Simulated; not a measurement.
Input and command of a calculation (plane waves; scalar-relativistic PAW potentials unless the input names others):

```yaml
crystal:
  lattice:
    - [3.2672318311, 0.0, 0.0]
    - [-1.6336159155, 2.8295057658, 0.0]
    - [0.0, 0.0, 5.263002953]
  atoms:
    - { symbol: Zn, position: [0.3333333333, 0.6666666667, 0.4996921304] }
    - { symbol: Zn, position: [0.6666666667, 0.3333333333, -0.0003078696] }
    - { symbol: O, position: [0.6666666667, 0.3333333333, 0.3793178696] }
    - { symbol: O, position: [0.3333333333, 0.6666666667, 0.8793178696] }
basis:
  ecutwfc: 500
kpoints:
  mp_grid: { grid: [12, 12, 6] }
hamiltonian:
  xc: r2scan
scf:
  occupations: { method: gaussian, width: 0.02 }
  max_iter: 60
output:
  forces: true
  eigenvalues: true
  stress: true
relax:
  adjacent_minimum: "off"
  f_tol: 0.01
  max_steps: 30
  cell: { stress_tol: 0.1, fix: [volume] }
total_charge: 4
```

```bash
dft run input.yaml --threads 1 --pin off --max-ram 2560MiB --backend cpu --events-out ev --progress --plain --runs-dir out
```

Abridged log:
```
Basis set: ecut = 500 eV, 1237 PW (Γ), exchange–correlation on 96×96×160 points (64 copies of the dense FFT grid, shifted against one another)
Bands: 20, of which v1, the nominal top of the filled ones, is band 16 counted from 1 (15 counted from 0)
Symmetry: 12 space group operations
k-points: 76 of 864 (time reversal used)
SCF iter   1: F=—  HF=-7830.018921 eV  |F-HF|=—  |Δ(HF+E_count)|=         —  Δρ=4.27e-1  dr2=5.25e1  dr2_τ=2.80e-1  ethr=1.77e-3  ⟨swp⟩=5.9  Hψ=8009  notcnv=0
SCF iter   2: F=—  HF=-7860.894417 eV  |F-HF|=—  |Δ(HF+E_count)|=    3.09e1  Δρ=9.65e-1  dr2=2.84e2  dr2_τ=3.90e0  ethr=1.77e-3  ⟨swp⟩=5.7  Hψ=5853  notcnv=0  defer=15  recentre
SCF iter   3: F=—  HF=-7814.757548 eV  |F-HF|=—  |Δ(HF+E_count)|=    4.61e1  Δρ=2.54e-1  dr2=2.10e1  dr2_τ=4.88e-1  ethr=1.77e-3  ⟨swp⟩=5.4  Hψ=6094  notcnv=0  defer=20
SCF iter   4: F=—  HF=-7807.893296 eV  |F-HF|=—  |Δ(HF+E_count)|=    6.86e0  Δρ=5.85e-2  dr2=1.38e0  dr2_τ=3.31e-2  ethr=1.77e-3  ⟨swp⟩=4.5  Hψ=4800  notcnv=0  defer=25
SCF iter   5: F=—  HF=-7807.807258 eV  |F-HF|=—  |Δ(HF+E_count)|=   8.60e-2  Δρ=2.14e-2  dr2=1.20e-1  dr2_τ=1.02e-2  ethr=1.77e-3  ⟨swp⟩=2.9  Hψ=3393  notcnv=0  defer=31
SCF iter   6: F=—  HF=-7807.868863 eV  |F-HF|=—  |Δ(HF+E_count)|=   6.16e-2  Δρ=2.02e-2  dr2=1.37e-1  dr2_τ=1.56e-3  ethr=3.75e-4  ⟨swp⟩=2.1  Hψ=2307  notcnv=0  defer=32
SCF iter   7: F=—  HF=-7807.859364 eV  |F-HF|=—  |Δ(HF+E_count)|=   9.50e-3  Δρ=5.22e-3  dr2=8.94e-3  dr2_τ=1.43e-4  ethr=3.75e-4  ⟨swp⟩=2.0  Hψ=1755  notcnv=0  defer=32
SCF iter   8: F=—  HF=-7807.859057 eV  |F-HF|=—  |Δ(HF+E_count)|=   3.07e-4  Δρ=1.64e-3  dr2=9.65e-4  dr2_τ=2.61e-5  ethr=2.79e-5  ⟨swp⟩=1.9  Hψ=1729  notcnv=0  defer=32
   ...
SCF iter   7: F=—  HF=-7807.864353 eV  |F-HF|=—  |Δ(HF+E_count)|=   2.25e-8  Δρ=1.05e-6  dr2=3.19e-10  dr2_τ=3.29e-11  ethr=2.86e-10  ⟨swp⟩=2.8  Hψ=2714  notcnv=0
SCF iter   8: F=-7807.864353 eV  HF=-7807.864353 eV  |F-HF|=2.73e-11  |Δ(HF+E_count)|=  2.69e-10  Δρ=3.66e-7  dr2=4.04e-11  dr2_τ=2.03e-12  ethr=1.00e-12  ⟨swp⟩=4.9  Hψ=6100  notcnv=0
SCF 6 converged in 8 iterations: F = -7807.864353 eV  dr2 = 4.04e-11
relax step   6: F+E_penalty+E_count = -7807.86435315 eV  Δ(F+E_penalty+E_count) = -3.835e-5 eV  max|allowed force component| = 1.851e-3 eV/Å  Δτ_max = 0.0018 Å  P = -1.323 GPa  Ω = 48.655 Å³  fix = [volume]  reactions: volume -1.323 GPa (8 SCF iters, accepted)
Initial wavefunctions: pseudopotential atomic-orbital guess (no wavefunctions were taken with the density)
SCF iter   1: F=—  HF=-7807.864384 eV  |F-HF|=—  |Δ(HF+E_count)|=         —  Δρ=9.77e-5  dr2=1.25e-7  dr2_τ=2.34e-7  ethr=8.74e-8  ⟨swp⟩=3.0  Hψ=11387  notcnv=0
SCF iter   2: F=—  HF=-7807.864350 eV  |F-HF|=—  |Δ(HF+E_count)|=   3.41e-5  Δρ=6.41e-6  dr2=6.52e-9  dr2_τ=3.56e-10  ethr=3.92e-10  ⟨swp⟩=2.0  Hψ=2732  notcnv=0
SCF iter   3: F=—  HF=-7807.864350 eV  |F-HF|=—  |Δ(HF+E_count)|=  6.28e-11  Δρ=1.71e-6  dr2=6.63e-10  dr2_τ=4.10e-11  ethr=2.04e-11  ⟨swp⟩=2.0  Hψ=2444  notcnv=0
SCF iter   4: F=—  HF=-7807.864350 eV  |F-HF|=—  |Δ(HF+E_count)|=  3.51e-10  Δρ=1.50e-6  dr2=7.21e-10  dr2_τ=8.15e-12  ethr=1.00e-12  ⟨swp⟩=5.1  Hψ=6463  notcnv=0
SCF iter   5: F=—  HF=-7807.864350 eV  |F-HF|=—  |Δ(HF+E_count)|=  5.73e-11  Δρ=1.19e-6  dr2=4.45e-10  dr2_τ=1.18e-12  ethr=2.07e-12  ⟨swp⟩=1.0  Hψ=1520  notcnv=0
SCF iter   6: F=-7807.864350 eV  HF=-7807.864350 eV  |F-HF|=7.55e-11  |Δ(HF+E_count)|=  8.46e-11  Δρ=4.43e-7  dr2=6.52e-11  dr2_τ=3.48e-13  ethr=1.00e-12  ⟨swp⟩=3.2  Hψ=5707  notcnv=0
SCF 7 converged in 6 iterations: F = -7807.864350 eV  dr2 = 6.52e-11
SCF converged after 6 iterations
Free energy (F): -7807.864350 eV
Harris-Foulkes:  -7807.864350 eV  (|F-HF|=7.55e-11)
Internal energy: -7807.863300 eV  (E = F + TS)
E sigma→0 (E₀):  -7807.863825 eV
Entropy (-TS):   -0.001050 eV (-0.263 meV/atom)
Fermi energy:    2.816102 eV
--- Forces (eV/Å), atoms counted from 1 ---
  atom   1  Zn     0.00000000     0.00000000    -0.00193548
  atom   2  Zn     0.00000000     0.00000000    -0.00193548
  atom   3  O      0.00000000     0.00000000     0.00182946
  atom   4  O      0.00000000     0.00000000     0.00182946
--- Stress (GPa, compression-positive) ---
       -1.313480       0.000000       0.000000
        0.000000      -1.313480       0.000000
        0.000000       0.000000      -1.340174
  P = ⅓ Tr σ = -1.3224 GPa (-13.224 kbar)
--- Relaxed structure (6 steps of the walk, 4 accepted, 1 SCFs on fresh bases) ---
  F+E_penalty+E_count = -7807.86435005 eV   max|allowed force component| = 1.882e-3 eV/Å   (the final SCF, on the basis selected at the relaxed cell)
  cell:  # Å, volume = 48.6546 Å³
    - [3.24274168, 0.0, 0.0]
    - [-1.62137084, 2.80829667, 0.0]
    - [0.0, 0.0, 5.34279866]
  atoms:
    - { symbol: Zn, position: [0.33333333, 0.66666666, 0.50419064] }
    - { symbol: Zn, position: [0.66666666, 0.33333333, 0.00419064] }
    - { symbol: O, position: [0.66666666, 0.33333333, 0.37481935] }
    - { symbol: O, position: [0.33333333, 0.66666666, 0.87481935] }
```

Problem. What is wrong with this input?

Solution. The fault is a net charge on a solid that should be neutral, 4 electrons a cell too few, offset by a uniform background, so that energy and pressure hang on that convention (total_charge: not typed → 4, the first being the value of the sound run). Setting it back cures it. The run converged all the same, with a total energy on another zero, pressure -1.32 GPa (with the neutralising background of the charged cell), largest force 0.002 eV/Å, no gap on the mesh, so convergence alone doesn't show that an input is right. A reference run from the same start on usual settings converged, and the end of its own relaxation has pressure -4.16 GPa, largest force 0.001 eV/Å, gap on the mesh 1.19 eV (its cell was held, or driven to that pressure on purpose).

The run took 2.5 min on 1 thread of Intel(R) Xeon(R) Processor @ 2.70GHz, on a shared host, peak memory 0.53 GiB.